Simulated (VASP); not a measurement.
Re2C:

```
CELL_PARAMETERS angstrom
2.85577 0.00000 0.00000
-1.42789 2.47317 0.00000
0.00000 0.00000 9.86286
ATOMIC_POSITIONS crystal
Re 0.33333 0.66667 0.89165
Re 0.66667 0.33333 0.39165
Re 0.66667 0.33333 0.10835
Re 0.33333 0.66667 0.60835
C 0.66667 0.33333 0.75000
C 0.33333 0.66667 0.25000
```

The cell is a database's computed one.

| Property | Result |
| --- | --- |
| Program | VASP 6.6.1 |
| Task | relaxation of cell and atoms |
| Functional | BLYP |
| Dispersion | D3 |
| Potentials or basis | VASP PAW PBE potentials, release 64 (Re, C) |
| Cutoff | 600 eV |
| k mesh | 11 × 11 × 3 |
| Occupations | fermi-dirac, width 0.05 eV |
| Spin | no spin polarisation |

At the start: pressure 7.9 GPa; volume 11.61 Å³/atom.

Problem. Where does the relaxation end?

Solution. Over 9 steps the energy falls by 6.6 meV/atom and the volume is 11.83 Å³/atom (+1.9 %); space group P6_3/mmc (No. 194, to 0.05 Å).

The path:
| step | energy change (eV) | largest force (eV/Å) | pressure (GPa) | volume (Å³) |
| --- | --- | --- | --- | --- |
| 1 | 0.0000 | 0.4842 | 7.90 | 69.66 |
| 2 | 0.3306 | 0.8238 | -21.69 | 75.59 |
| 3 | -0.0393 | 0.0769 | -0.45 | 71.06 |
| 4 | -0.0393 | 0.0876 | -0.21 | 71.02 |
| 5 | -0.0393 | 0.0965 | -0.08 | 70.99 |
| 6 | -0.0392 | 0.0948 | 0.46 | 70.89 |
| 7 | -0.0397 | 0.0078 | 0.19 | 70.94 |
| 8 | -0.0396 | 0.0198 | -0.37 | 71.05 |
| 9 | -0.0397 | 0.0018 | -0.02 | 70.98 |

Final structure:
```
CELL_PARAMETERS angstrom
2.87224 0.00000 0.00000
-1.43612 2.48743 0.00000
0.00000 0.00000 9.93425
ATOMIC_POSITIONS crystal
Re 0.33333 0.66667 0.89244
Re 0.66667 0.33333 0.39244
Re 0.66667 0.33333 0.10756
Re 0.33333 0.66667 0.60756
C 0.66667 0.33333 0.75000
C 0.33333 0.66667 0.25000
```

Caveat: the PAW data sets were made with another functional, which shifts forces and pressure a little; pairwise dispersion overbinds metals, which lowers pressure and volume.

Cost: the BLYP+D3 cell relaxation behind this (6 atoms in its input) needed 7.1 min on one MPI rank of Intel Xeon Platinum 8259CL (Skylake/Cascade Lake). The command was `mpirun -np 1 vasp_std > vasp.out`. The host was shared with other jobs.
